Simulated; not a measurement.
Runs of the program on In. The structure is hexagonal, space group P6_3/mmc (No. 194). The conventional cell has a = 3.364 Å, b = 3.364 Å, c = 10.800 Å, α = 90.00°, β = 90.00°, γ = 120.00°. In (site symmetry -6m2) is surrounded by 12 In at 3.33 to 3.36 Å. In (site symmetry -3m) has 12 In at 3.33 to 3.36 Å as nearest neighbours. This isn't the form of In at room conditions, which is tetragonal.

```tsv
task	level	cutoff (eV)	basis error allowed	pressure (GPa)
band structure	LDA	156	0.002 eV/atom	-2.9
band structure	r2SCAN	155	0.002 eV/atom	(a)
band structure	PBEsol	155	0.002 eV/atom	-1.3
single point	PBEsol	169	0.001 eV/atom	-1.3
```

Alike in all rows: potentials or basis all-electron LAPW, scalar-relativistic; no spin polarisation; cell as given; k mesh 9 × 9 × 3; smearing fermi-dirac 0.05 eV.

Estimate the missing entries.

(a) -0.2.

Not every run made on this cell is shown here.

Timing: 4 timed runs behind this (inputs of 4 atoms) took 12 to 21 s of wall time each, on 2 threads of Arm Neoverse V1. The hosts were shared with other jobs. The program was a development build.
